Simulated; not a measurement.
TaRu under changes of volume

One of the cells (16.185 Å³/atom); the others are scaled copies at fixed shape and fractional positions:

```
Ta Ru
1.0
     3.18700    0.00000    0.00000
     0.00000    3.18700    0.00000
     0.00000    0.00000    3.18700
Ta Ru
1 1
Direct
  0.50000 0.50000 0.50000
  0.00000 0.00000 0.00000
```

- Program: an electronic-structure code
- Functional: LDA
- Potentials or basis: all-electron LAPW, scalar-relativistic
- Cutoff: 271 eV (chosen from the basis error)
- Basis error allowed: 0.001 eV/atom
- k mesh: 8 × 8 × 8
- Occupations: fermi-dirac, width 0.05 eV
- Spin: no spin polarisation

| volume (Å³/atom) | energy over the lowest point (meV/atom) | pressure (GPa) |
| --- | --- | --- |
| 15.214 | 0.00 | -0.4 |
| 15.538 | 6.81 | -6.1 |
| 15.861 | 24.47 | -11.2 |
| 16.185 | 51.83 | -15.7 |
| 16.509 | 87.85 | -19.7 |
| 16.833 | 131.57 | -23.3 |
| 17.156 | ? | ? |

Q: What does the run at 17.156 Å³/atom give?

A: Energy over the lowest point 182.17 meV/atom; pressure -26.6 GPa.

Worked out: A Birch-Murnaghan fit of order 3 (a polynomial in V^(-2/3)) to the other rows has its minimum at 15.19 Å³/atom, just outside them, with B0 = V·E''(V) = 286 GPa and B' = 4.4. It gives 181.97 meV/atom at 17.156 Å³/atom, against the run's 182.17, and -dE/dV = -26.6 GPa, against -26.6.

Energies are extrapolated to zero smearing.

The runs don't all hold the same shells in valence.

Run times: 7 timed runs behind this (LDA single point; inputs of 2 atoms) took 12 to 16 s of wall time each (median 15 s), on one thread of Arm Neoverse V2. Launch command: `dft run input.yaml --threads 1 --pin off --max-ram 3072MiB --backend cpu --events-out ev --progress --plain --runs-dir out`. The hosts were shared, so the times are rough. The program was a development build.
